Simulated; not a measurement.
## How much do the gradients of SnS depend on the method?

Cell: an entry of the Crystallography Open Database (COD), its atoms then relaxed with PBE in this cell.

Space group Pnma (No. 62); a = 11.3200, b = 4.0500, c = 4.2420 Å.

```csv
site,Wyckoff,site symmetry,x,y,z
Sn,4c,.m.,0.1204,0.2500,0.1080
S,4c,.m.,0.8517,0.2500,0.4769
```

One atom of each set is listed.

First run. Level of theory: DFT, PBE, plane waves and PAW, scalar-relativistic, 420 eV cutoff, Γ-centred 4×11×10 k-points, Fermi–Dirac smearing 0.02 eV.

```tsv
site	V_zz (10²¹ V/m²)	η
Sn	-11.20	0.30
S	-2.86	0.08
```

Second run. The same atoms and settings, except that the functional is r2SCAN and the cutoff is 500 eV.

Question: Given the first result, estimate the second.

Answer: 

```
site    V_zz     η  change of V_zz
  Sn  -12.40  0.27           -1.20
   S   -3.05  0.08           -0.19
```

The largest change of V_zz is on Sn, from -11.20 to -12.40. In per cent, |V_zz| changes by +11 on Sn, +7 on S (all sites that start above 0.5). Isomer shifts (Sn against SnO₂, from the density at the nucleus and a line fitted to measured compounds for each functional; the lines scatter by about 0.1 mm/s, so smaller changes between functionals mean little): Sn 3.35 → 3.39 mm/s.

Without spin–orbit coupling (the program notes it for Sn) the gradients can shift by some per cent, and by up to a factor of two, as the program warns.
For the second run: With these PAW files V_zz is typically within 2 to 3 % of all-electron values, but misses above 10 % occur on Sn.

Of two timed runs behind this (inputs of 8 atoms), the shorter took 90 s of wall time and the longer 2.2 min, on one thread of Intel Xeon Platinum 8488C (Sapphire Rapids). Launch command: `dft run input.yaml --threads 1 --pin off --max-ram 3072MiB --backend cpu --events-out ev --progress --plain --runs-dir out`. The hosts were shared, so the times are rough. The program was a development build.
